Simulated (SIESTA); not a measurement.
Crystal: AlAs.

```
As Al
1.0
     0.00000    2.83040    2.83040
     2.83040    0.00000    2.83040
     2.83040    2.83040    0.00000
As Al
1 1
Cartesian
  4.2456 4.2456 4.2456
  0.0000 0.0000 0.0000
```

Base run:

```yaml
Program: SIESTA 5.4.2
Functional: LDA
Potentials_or_basis: PseudoDojo 0.4 standard (LDA files)
Basis: DZP (energy shift 0.003 Ry; two zetas on semicore shells)
Grid_cutoff: 500 Ry
Energy_shift: 0.003 Ry
k_mesh: 8 × 8 × 8
Occupations: fermi-dirac, width 0.05 eV
Spin: no spin polarisation
```

Its results: band gap on the k mesh 1.47 eV, indirect (least direct gap 2.10 eV); pressure -0.5 GPa.

**Question.** The run is repeated on the same cell with these changes: functional from LDA to PBEsol; potentials or basis from PseudoDojo 0.4 standard (LDA files) to PseudoDojo 0.4 standard (PBEsol files). What comes out?

**Answer.** Band gap on the k mesh 1.45 eV, indirect (least direct gap 2.22 eV); pressure 1.4 GPa.

Caveats: the basis of atomic orbitals isn't converged, which shifts pressures, moduli and gaps.

Wall time of the runs with 2 atoms in the input: LDA band structure, 25 s; PBEsol band structure, 26 s. They ran on one thread of AMD EPYC 9R45 (Zen 5). Launch command: `siesta AlAs.fdf > AlAs.out 2>&1`. The times give a sense of scale, and aren't a controlled comparison. The hosts were shared with other jobs, which can slow a run.
